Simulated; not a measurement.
# MgSe (Fm-3m): further runs

One crystal, MgSe, is run at these levels: LDA, r2SCAN; tasks: band structure, single point, equation of state.

All numbers are computed with an electronic-structure code; they aren't measurements. Logs are shortened: lines on timing, memory, paths and dates and some standing lists are left out, and cuts for length are marked.

## (1) The crystal as given

Symmetry: Fm-3m, No. 225, cubic system. The conventional cell has a = 5.451 Å, b = 5.451 Å, c = 5.451 Å, α = 90.00°, β = 90.00°, γ = 90.00°. Se (site symmetry m-3m) has 6 Mg at 2.73 Å as nearest neighbours. Around Mg (site symmetry m-3m) lie 6 Se at 2.73 Å.

## (2) Band structure, LDA

Contents of input.yaml:

```yaml
crystal:
  lattice:
    - [0.0, 2.7255, 2.7255]
    - [2.7255, 0.0, 2.7255]
    - [2.7255, 2.7255, 0.0]
  atoms:
    - { symbol: Se, position: [0.5, 0.5, 0.5] }
    - { symbol: Mg, position: [0.0, 0.0, 0.0] }
hamiltonian:
  xc: lda
  pseudopotentials: { kind: paw }
kpoints:
  mp_grid: { grid: [8, 8, 8] }
  band_path:
    path:
      - [[0.0, 0.0, 0.0], [0.5, 0.0, 0.5], [0.5, 0.25, 0.75], [0.375, 0.375, 0.75], [0.0, 0.0, 0.0], [0.5, 0.5, 0.5], [0.625, 0.25, 0.625], [0.5, 0.25, 0.75], [0.5, 0.5, 0.5], [0.375, 0.375, 0.75]]
      - [[0.625, 0.25, 0.625], [0.5, 0.0, 0.5]]
    npoints: 14
scf:
  occupations: { method: fermi_dirac, width: 0.05 }
  n_extra_bands: 6
output:
  forces: true
  stress: true
  eigenvalues: true
  fatbands: true
```

Potentials or basis: built-in PAW.

Command:

```bash
dft run input.yaml --threads 2 --pin off --max-ram 5632MiB --backend cpu --events-out ev --progress --plain --runs-dir out
```

The log of the run:

```text
Warning: RAYON_NUM_THREADS=2 ignored (pool sized by the plan → 2); use --threads N
scf.n_extra_bands = 6 over 13 filled bands (N_el = 26.0): the run solves 19 bands
Engine: dft, x86_64-unknown-linux-gnu
Pseudopotentials: kind: paw
Pseudopotential: Se, paw, valence charge 16, recommended cutoff 420 eV (normal), Se.paw
Pseudopotential: Mg, paw, valence charge 10, recommended cutoff 420 eV (normal), Mg.paw
Functional definition: SPW92
  exchange = slater_x
  correlation = pw_c
Crystal: 2 atoms, lattice volume = 40.492 Å³
Basis set: ecut = 420 eV, 749 PW (Γ)
Bands: 19, of which v1, the nominal top of the filled ones, is band 13 counted from 1 (12 counted from 0)
Symmetry: 48 space group operations
Space group: Fm-3m (ITA 225), of the structure as read, at distance tolerance 3.4e-5 Å
k-points: 29 of 512
Non-local potential: Se, projectors of the file, l = 0: 2, l = 1: 2, l = 2: 3, l = 3: 1
Non-local potential: Mg, projectors of the file, l = 0: 3, l = 1: 2, l = 2: 1
PAW form: soft (Blöchl's): semilocal exchange-correlation on the pseudo side does not see the compensation charge
PAW frozen core: Se, regenerated for the run's functional, and the local potential with it (the file was generated under x = pbe(κ = 0.804, μ = 0.2195149727645171), c = pbe(β = 0.06672455060314922))
PAW frozen core: Mg, regenerated for the run's functional, and the local potential with it (the file was generated under x = pbe(κ = 0.804, μ = 0.2195149727645171), c = pbe(β = 0.06672455060314922))
PAW one-centre angular grid: Se, 590 points (default); XC on 64 Gauss nodes
PAW one-centre angular grid: Mg, 110 points (default); XC on 64 Gauss nodes
Initial density: superposition of atomic densities (neutral atoms: chi_scale 0, normalization atom), corrected by the library's trained network
Initial wavefunctions: pseudopotential atomic-orbital guess
Functional: x = slater, c = lda
SCF iter   1: F=—  HF=-7287.443411 eV  |F-HF|=—  |Δ(HF+E_count)|=         —  Δρ=5.94e-3  dr2=5.27e-3  ethr=1.77e-3  ⟨swp⟩=5.8  Hψ=2674  notcnv=0  defer=4
preconditioner: auto → none  [insulator: Δε(μ)=1.658 eV  Ē_g=12.814 eV  σ=0.050 eV  W_gap=1.00  n_scr=14 (ndim 8)  ℏωp=16.5 eV  f_vac=0.000  D(μ)=0.00/eV (n_scr^D=0)  ε∞_Penn≈2.7]
SCF iter   2: F=—  HF=-7287.438881 eV  |F-HF|=—  |Δ(HF+E_count)|=   4.53e-3  Δρ=2.28e-3  dr2=1.10e-3  ethr=2.03e-5  ⟨swp⟩=2.0  Hψ=1254  notcnv=0  defer=25
SCF iter   3: F=—  HF=-7287.438489 eV  |F-HF|=—  |Δ(HF+E_count)|=   3.92e-4  Δρ=6.10e-4  dr2=1.17e-4  ethr=4.24e-6  ⟨swp⟩=2.0  Hψ=877  notcnv=0  defer=25
SCF iter   4: F=—  HF=-7287.438437 eV  |F-HF|=—  |Δ(HF+E_count)|=   5.13e-5  Δρ=1.62e-4  dr2=5.11e-6  ethr=4.50e-7  ⟨swp⟩=2.0  Hψ=856  notcnv=0  defer=25
SCF iter   5: F=—  HF=-7287.438437 eV  |F-HF|=—  |Δ(HF+E_count)|=   8.28e-8  Δρ=2.07e-5  dr2=1.94e-7  ethr=1.96e-8  ⟨swp⟩=2.0  Hψ=815  notcnv=0  defer=25
SCF iter   6: F=-7287.438437 eV  HF=-7287.438437 eV  |F-HF|=4.30e-9  |Δ(HF+E_count)|=   3.75e-8  Δρ=3.84e-6  dr2=8.25e-9  ethr=3.85e-10  ⟨swp⟩=7.1  Hψ=2026  notcnv=0
SCF 1 converged in 6 iterations: F = -7287.438437 eV  dr2 = 8.25e-9
NSCF: frozen V_eff on 142 k-points
SCF converged after 6 iterations
Free energy (F): -7287.438437 eV
Harris-Foulkes:  -7287.438437 eV  (|F-HF|=4.30e-9)
Internal energy: -7287.438437 eV  (E = F + TS)
E sigma→0 (E₀):  -7287.438437 eV
Fermi energy:    8.360976 eV
--- Per-component energies (eV) ---
  E_band       = -707.631605
  E_kinetic    = 197.840786
  E_local      = -3831.692581  (includes V_loc(G=0)·N_el)
  E_nonlocal   = -494.077009
  E_hartree    = 1686.534319
  E_xc         = -133.994065
  E_vxc        = -138.024633  (∫ρ·V_xc dr)
  E_paw        = -2097.959234  (= ΣΔE_a)
  E_vpaw       = 185.249194  (= ΣTr[D̂ρ^β])
  E_aug_tail   = -0.000617  (compensation charges beyond the density's cutoff)
  E_ewald      = -2616.457878
  E_core_change = 2.367842  (= ΣΔE_core)
  E_smearing   = -0.000000  (= −TS)
  E_closure    = 0.000000  (closes the sum)
  Σ components = -7287.438437   (vs F -7287.438437, Δ=0.00e0)
--- Forces (eV/Å), atoms counted from 1 ---
  atom   1  Se    -0.00000000     0.00000000    -0.00000000
  atom   2  Mg    -0.00000000     0.00000000     0.00000000
  max |Σ_I F_I| component: 2.60e-30 eV/Å
--- Stress (GPa, compression-positive) ---
       -2.127397       0.000000      -0.000000
        0.000000      -2.127397       0.000000
       -0.000000       0.000000      -2.127397
  P = ⅓ Tr σ = -2.1274 GPa (-21.274 kbar)
--- Band table (eV; the first three rows and the last of 29) ---
  k-point 0: bands = ["-67.1059", "-38.8858", "-38.8858", "-38.8793", "-38.8793", "-38.8793", "-34.5311", "-34.5311", "-34.5311", "-5.4889", "7.5066", "7.5066", "7.5066", "9.8841", "14.8890", "14.8890", "14.8890", "17.4812", "17.4812"]
  k-point 1: bands = ["-67.1059", "-38.8858", "-38.8858", "-38.8793", "-38.8793", "-38.8793", "-34.5316", "-34.5311", "-34.5311", "-5.3561", "6.2545", "7.4060", "7.4060", "10.8841", "14.5574", "15.1083", "15.1083", "16.4111", "16.4111"]
  k-point 2: bands = ["-67.1059", "-38.8859", "-38.8859", "-38.8792", "-38.8791", "-38.8791", "-34.5329", "-34.5312", "-34.5312", "-5.0006", "4.4539", "7.1886", "7.1886", "11.4836", "14.5085", "14.5085", "15.1654", "17.0460", "17.0460"]
  k-point 28: bands = ["-67.1057", "-38.8859", "-38.8858", "-38.8791", "-38.8791", "-38.8786", "-34.5334", "-34.5334", "-34.5323", "-4.0223", "4.1782", "4.1782", "4.9241", "11.9362", "14.3600", "15.0240", "15.0240", "20.4357", "20.4357"]
```

Run time: 0.83 s. Hardware: 2 threads of AMD EPYC 9R45 (Zen 5), shared host; peak memory 0.35 GiB.

What came out:

- Free energy: -7287.4384 eV
- Pressure: -2.1 GPa
- Band gap on the k mesh: 1.66 eV, indirect (least direct gap 2.38 eV)
- Band gap along the path: 1.66 eV, indirect (least direct gap 2.38 eV)

Levels at the corners of the path, in eV from the valence-band top:
| point | band 9 | band 10 | band 11 | band 12 | band 13 | band 14 | band 15 | band 16 | band 17 | band 18 |
| --- | --- | --- | --- | --- | --- | --- | --- | --- | --- | --- |
| Γ | -42.04 | -13.00 | 0.00 | 0.00 | 0.00 | 2.38 | 7.38 | 7.38 | 7.38 | 9.97 |
| X | -42.04 | -11.57 | -4.27 | -1.79 | -1.79 | 1.66 | 3.91 | 11.58 | 11.99 | 11.99 |
| W | -42.04 | -11.53 | -3.33 | -3.33 | -2.58 | 4.43 | 6.85 | 7.52 | 7.52 | 12.93 |
| K | -42.04 | -11.57 | -3.79 | -3.36 | -1.44 | 2.92 | 6.22 | 8.84 | 9.76 | 10.25 |
| Γ | -42.04 | -13.00 | 0.00 | 0.00 | 0.00 | 2.38 | 7.38 | 7.38 | 7.38 | 9.97 |
| L | -42.04 | -11.88 | -4.98 | -0.58 | -0.58 | 3.71 | 6.02 | 6.02 | 8.43 | 11.30 |
| U | -42.04 | -11.57 | -3.79 | -3.36 | -1.44 | 2.92 | 6.22 | 8.84 | 9.76 | 10.25 |
| W | -42.04 | -11.53 | -3.33 | -3.33 | -2.58 | 4.43 | 6.85 | 7.52 | 7.52 | 12.93 |
| L | -42.04 | -11.88 | -4.98 | -0.58 | -0.58 | 3.71 | 6.02 | 6.02 | 8.43 | 11.30 |
| K | -42.04 | -11.57 | -3.79 | -3.36 | -1.44 | 2.92 | 6.22 | 8.84 | 9.76 | 10.25 |
| U | -42.04 | -11.57 | -3.79 | -3.36 | -1.44 | 2.92 | 6.22 | 8.84 | 9.76 | 10.25 |
| X | -42.04 | -11.57 | -4.27 | -1.79 | -1.79 | 1.66 | 3.91 | 11.58 | 11.99 | 11.99 |

Caveat: the PAW data sets come from PBE, with cores solved anew for the run's functional, which leaves a small shift of forces and pressure. LDA gaps usually lie below the measured ones, often by a third to a half.

## (3) Band structure, r2SCAN

input.yaml, as its differences from that of step 2:

```diff
@@ -9,3 +9,3 @@
 hamiltonian:
-  xc: lda
+  xc: r2scan
   pseudopotentials: { kind: paw }
@@ -25,2 +25,6 @@
   eigenvalues: true
-  fatbands: true
+  fatbands: false
+  write_density: true
+  write_potential: true
+  elf: true
+  volumetric_format: npy
```

Potentials or basis: built-in PAW.

Command:

```bash
dft run input.yaml --threads 2 --pin off --max-ram 5632MiB --backend cpu --events-out ev --progress --plain --runs-dir out
```

The log of the run:

```text
Warning: RAYON_NUM_THREADS=2 ignored (pool sized by the plan → 2); use --threads N
scf.n_extra_bands = 6 over 13 filled bands (N_el = 26.0): the run solves 19 bands
Engine: dft, x86_64-unknown-linux-gnu
Pseudopotentials: kind: paw
Pseudopotential: Se, paw, valence charge 16, recommended cutoff 500 eV (meta_gga), Se.paw
Pseudopotential: Mg, paw, valence charge 10, recommended cutoff 500 eV (meta_gga), Mg.paw
Functional definition: r2SCAN
  parameter k0 = 0.174
  parameter k1 = 0.065
  parameter a1 = 4.9479
  exchange = r2scan_x(k0 = k0, k1 = k1, a1 = a1)
  correlation = r2scan_c
Crystal: 2 atoms, lattice volume = 40.492 Å³
Basis set: ecut = 500 eV, 965 PW (Γ), exchange–correlation on 120×120×120 points (64 copies of the dense FFT grid, shifted against one another)
Bands: 19, of which v1, the nominal top of the filled ones, is band 13 counted from 1 (12 counted from 0)
Symmetry: 48 space group operations
Space group: Fm-3m (ITA 225), of the structure as read, at distance tolerance 3.4e-5 Å
k-points: 29 of 512
Non-local potential: Se, projectors of the file, l = 0: 2, l = 1: 2, l = 2: 3, l = 3: 1
Non-local potential: Mg, projectors of the file, l = 0: 3, l = 1: 2, l = 2: 1
PAW form: soft (Blöchl's): semilocal exchange-correlation on the pseudo side does not see the compensation charge
PAW frozen core: Se, regenerated for the run's functional (the file was generated under x = pbe(κ = 0.804, μ = 0.2195149727645171), c = pbe(β = 0.06672455060314922))
PAW frozen core: Mg, regenerated for the run's functional (the file was generated under x = pbe(κ = 0.804, μ = 0.2195149727645171), c = pbe(β = 0.06672455060314922))
PAW one-centre angular grid: Se, 590 points (default); XC on 160 Gauss nodes
PAW one-centre angular grid: Mg, 302 points (default); XC on 224 Gauss nodes
Initial density: superposition of atomic densities (neutral atoms: chi_scale 0, normalization atom), corrected by the library's trained network
Initial wavefunctions: pseudopotential atomic-orbital guess
Functional: x = r2scan, c = r2scan; τ floored in thin density (d = 2e-4 eV/Å³)
SCF iter   1: F=—  HF=-7407.414198 eV  |F-HF|=—  |Δ(HF+E_count)|=         —  Δρ=6.55e-3  dr2=1.22e-2  dr2_τ=7.57e-3  ethr=1.77e-3  ⟨swp⟩=5.9  Hψ=2723  notcnv=0  defer=3
preconditioner: auto → none  [insulator: Δε(μ)=2.481 eV  Ē_g=13.862 eV  σ=0.050 eV  W_gap=1.00  n_scr=14 (ndim 8)  ℏωp=16.5 eV  f_vac=0.000  D(μ)=0.00/eV (n_scr^D=0)  ε∞_Penn≈2.4]
SCF iter   2: F=—  HF=-7407.454230 eV  |F-HF|=—  |Δ(HF+E_count)|=   4.00e-2  Δρ=2.40e-3  dr2=1.72e-3  dr2_τ=7.93e-5  ethr=4.69e-5  ⟨swp⟩=2.0  Hψ=1289  notcnv=0  defer=45
SCF iter   3: F=—  HF=-7407.454604 eV  |F-HF|=—  |Δ(HF+E_count)|=   3.74e-4  Δρ=6.04e-4  dr2=9.72e-5  dr2_τ=4.12e-6  ethr=6.63e-6  ⟨swp⟩=3.0  Hψ=883  notcnv=0  defer=45
SCF iter   4: F=—  HF=-7407.454636 eV  |F-HF|=—  |Δ(HF+E_count)|=   3.18e-5  Δρ=1.28e-4  dr2=4.04e-6  dr2_τ=1.08e-7  ethr=3.74e-7  ⟨swp⟩=2.0  Hψ=594  notcnv=0  defer=45
SCF iter   5: F=—  HF=-7407.454637 eV  |F-HF|=—  |Δ(HF+E_count)|=   1.25e-6  Δρ=2.14e-5  dr2=3.19e-7  dr2_τ=1.39e-8  ethr=1.55e-8  ⟨swp⟩=2.0  Hψ=609  notcnv=0  defer=45
SCF iter   6: F=-7407.454637 eV  HF=-7407.454637 eV  |F-HF|=1.01e-8  |Δ(HF+E_count)|=   7.38e-8  Δρ=5.75e-6  dr2=9.81e-9  dr2_τ=5.21e-10  ethr=3.85e-10  ⟨swp⟩=12.0  Hψ=3674  notcnv=0
SCF 1 converged in 6 iterations: F = -7407.454637 eV  dr2 = 9.81e-9
  Residual-converged pass: ⟨swp⟩=1.0  Hψ=668  notcnv=0  max |occ|·‖R‖ = 7.0e-9 eV (tolerance 1.0e-8 eV)  dr2=9.81e-9  dr2_τ=5.21e-10  dr2_onsite=4.62e-9  max |Δocc| = 1.2e-21
NSCF: frozen V_eff on 142 k-points
SCF converged after 6 iterations
Free energy (F): -7407.454637 eV
Harris-Foulkes:  -7407.454637 eV  (|F-HF|=1.01e-8)
Internal energy: -7407.454637 eV  (E = F + TS)
E sigma→0 (E₀):  -7407.454637 eV
Fermi energy:    8.780965 eV
--- Per-component energies (eV) ---
  E_band       = -727.670730
  E_kinetic    = 197.174412
  E_local      = -3826.144607  (includes V_loc(G=0)·N_el)
  E_nonlocal   = -500.879846
  E_hartree    = 1689.113702
  E_xc         = -127.372817
  E_vxc        = -147.537346  (∫ρ·V_xc dr)
  E_paw        = -2221.096415  (= ΣΔE_a)
  E_vpaw       = 163.803954  (= ΣTr[D̂ρ^β])
  E_aug_tail   = -0.000209  (compensation charges beyond the density's cutoff)
  E_vtau       = 7.687927  (kinetic-family band-sum trace: ∫τ·v_τ [+ j·A + Jᵃ·Aᵃ] dr)
  E_ewald      = -2616.457878
  E_core_change = -1.790978  (= ΣΔE_core)
  E_smearing   = -0.000000  (= −TS)
  E_closure    = 0.000000  (closes the sum)
  Σ components = -7407.454637   (vs F -7407.454637, Δ=0.00e0)
--- Forces (eV/Å), atoms counted from 1 ---
  atom   1  Se     0.00000000    -0.00000000    -0.00000000
  atom   2  Mg    -0.00000000     0.00000000    -0.00000000
  max |Σ_I F_I| component: 1.13e-30 eV/Å
--- Stress (GPa, compression-positive) ---
        0.788525      -0.000000      -0.000000
       -0.000000       0.788525      -0.000000
       -0.000000       0.000000       0.788525
  P = ⅓ Tr σ = 0.7885 GPa (7.885 kbar)
--- Band table (eV; the first three rows and the last of 29) ---
  k-point 0: bands = ["-70.7025", "-39.3475", "-39.3475", "-39.3400", "-39.3400", "-39.3400", "-35.8006", "-35.8006", "-35.8006", "-5.8776", "7.5118", "7.5118", "7.5118", "11.0347", "15.5380", "15.5380", "15.5380", "18.0954", "18.0954"]
  k-point 1: bands = ["-70.7025", "-39.3476", "-39.3476", "-39.3400", "-39.3400", "-39.3400", "-35.8012", "-35.8006", "-35.8006", "-5.7391", "6.3670", "7.4065", "7.4065", "11.9221", "15.2679", "15.7801", "15.7801", "17.1842", "17.1842"]
  k-point 2: bands = ["-70.7024", "-39.3477", "-39.3477", "-39.3399", "-39.3398", "-39.3398", "-35.8024", "-35.8006", "-35.8006", "-5.3682", "4.5427", "7.1771", "7.1771", "12.4094", "15.2392", "15.2392", "16.1025", "17.8237", "17.8237"]
  k-point 28: bands = ["-70.7023", "-39.3476", "-39.3475", "-39.3397", "-39.3397", "-39.3392", "-35.8029", "-35.8029", "-35.8017", "-4.3419", "4.1593", "4.1593", "5.0021", "12.7083", "15.2759", "15.7702", "15.7702", "21.8045", "21.8045"]
```

rho_z.tsv:

```text
# z_ang	rho[e/angstrom^3]
# format = dft-planar-average/11
# lattice	0.000000000	2.725500000	2.725500000
# lattice	2.725500000	0.000000000	2.725500000
# lattice	2.725500000	2.725500000	0.000000000
# sites	2
# site	34	2.725500000	2.725500000	2.725500000
# site	12	0.000000000	0.000000000	0.000000000
0.000000	1.067522e0
0.128481	9.885427e-1
0.256963	7.871285e-1
0.385444	5.474766e-1
0.513925	3.519426e-1
0.642407	2.403152e-1
[... 22 lines left out ...]
3.597476	7.871285e-1
3.725958	9.885427e-1
```

Wall time 1.2 s (2 threads of AMD EPYC 9R45 (Zen 5), shared host); peak memory 0.47 GiB.

Results:

| Property | Result |
| --- | --- |
| Free energy | -7407.4546 eV |
| Pressure | 0.8 GPa |
| Band gap on the k mesh | 2.50 eV, indirect (least direct gap 3.52 eV) |
| Band gap along the path | 2.50 eV, indirect (least direct gap 3.52 eV) |

Levels at the corners of the path, in eV from the valence-band top:
```
point  band 9  band 10  band 11  band 12  band 13  band 14  band 15  band 16  band 17  band 18
    Γ  -43.31   -13.39     0.00     0.00     0.00     3.52     8.03     8.03     8.03    10.58
    X  -43.31   -11.89    -4.32    -1.82    -1.82     2.50     4.52    12.87    13.33    13.33
    W  -43.31   -11.85    -3.35    -3.35    -2.51     5.20     7.76     8.26     8.26    14.29
    K  -43.31   -11.89    -3.82    -3.33    -1.47     3.71     6.92     9.71    10.72    11.49
    Γ  -43.31   -13.39     0.00     0.00     0.00     3.52     8.03     8.03     8.03    10.58
    L  -43.31   -12.22    -4.97    -0.61    -0.61     4.53     6.74     6.74     9.71    12.52
    U  -43.31   -11.89    -3.82    -3.33    -1.47     3.71     6.92     9.71    10.72    11.49
    W  -43.31   -11.85    -3.35    -3.35    -2.51     5.20     7.76     8.26     8.26    14.29
    L  -43.31   -12.22    -4.97    -0.61    -0.61     4.53     6.74     6.74     9.71    12.52
    K  -43.31   -11.89    -3.82    -3.33    -1.47     3.71     6.92     9.71    10.72    11.49
    U  -43.31   -11.89    -3.82    -3.33    -1.47     3.71     6.92     9.71    10.72    11.49
    X  -43.31   -11.89    -4.32    -1.82    -1.82     2.50     4.52    12.87    13.33    13.33
```

Caveat: the PAW data sets come from PBE, with cores solved anew for the run's functional, which leaves a small shift of forces and pressure.

## (4) Single point, LDA, 19.03 Å³/atom (volume scaled by 0.94)

Contents of input.yaml:

```yaml
crystal:
  lattice:
    - [0.0, 2.6698619393, 2.6698619393]
    - [2.6698619393, 0.0, 2.6698619393]
    - [2.6698619393, 2.6698619393, 0.0]
  atoms:
    - { symbol: Se, position: [0.5, 0.5, 0.5] }
    - { symbol: Mg, position: [0.0, 0.0, 0.0] }
hamiltonian:
  xc: lda
  pseudopotentials: { kind: paw }
kpoints:
  mp_grid: { grid: [8, 8, 8] }
scf:
  occupations: { method: fermi_dirac, width: 0.05 }
output:
  forces: true
  stress: true
  eigenvalues: true
  write_density: true
  write_potential: true
  elf: true
  volumetric_format: npy
```

Command:

```bash
dft run input.yaml --threads 2 --pin off --max-ram 5632MiB --backend cpu --events-out ev --progress --plain --runs-dir out
```

Wall time 0.34 s (2 threads of AMD EPYC 9R45 (Zen 5), shared host); peak memory 0.33 GiB.

The run converged. Its results:

| Property | Result |
| --- | --- |
| Free energy | -7287.4402 eV |
| Pressure | 2.1 GPa |
| Band gap on the k mesh | 1.76 eV, indirect (least direct gap 2.81 eV) |

Caveat: the PAW data sets come from PBE, with cores solved anew for the run's functional, which leaves a small shift of forces and pressure.

[end of part 1 of 2]
